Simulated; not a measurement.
# Notes on RbCuO2

```
Cu O Rb
1.0
     2.37633    5.97562    0.00000
     2.37633   -5.97562    0.00000
     0.00000    0.00000   -5.39894
Cu O Rb
2 4 2
Direct
  0.00000 0.00000 0.75000
  0.00000 0.00000 0.25000
  0.10400 0.89600 0.00000
  0.89600 0.10400 0.50000
  0.89600 0.10400 0.00000
  0.10400 0.89600 0.50000
  0.30800 0.69200 0.75000
  0.69200 0.30800 0.25000
```

Level: PBE, with U_eff = 3.19 eV on Cu d (all-electron-ortho-atomic projectors), collinear spin; 420 eV; 4×4×4 Γ-centred mesh; fermi-dirac occupations (width 0.1 eV); the program, fixed geometry.

The state carries no moments; the state need not be the lowest.

**Charges.** Bader charges in e: Rb +0.85, Cu +1.11, O -0.98. In the mean Cu gives up most and O takes most.
**Electronic structure.** The gap is 1.15 eV, indirect or between spins (the least direct gap found is 1.57 eV).
**Forces.** The largest is on Cu1 (and as large on other atoms): 0.35 eV/Å, components (0.00, 0.35, 0.00). It makes 47° with the line to a nearest neighbour, O3 at 1.83 Å.
**Band edges.** Within 0.7 eV of the edges, the states project mainly on O p (81 %) and Cu d (16 %) below the gap and on O p (60 %) and Cu d (34 %) above it.

Origin: a database entry at a rescaled volume. Caveats: the input typed no starting moments.

The run behind this (8 atoms in its input) needed 97 s (wall time) on one thread (processor not recorded). The program was a development build.
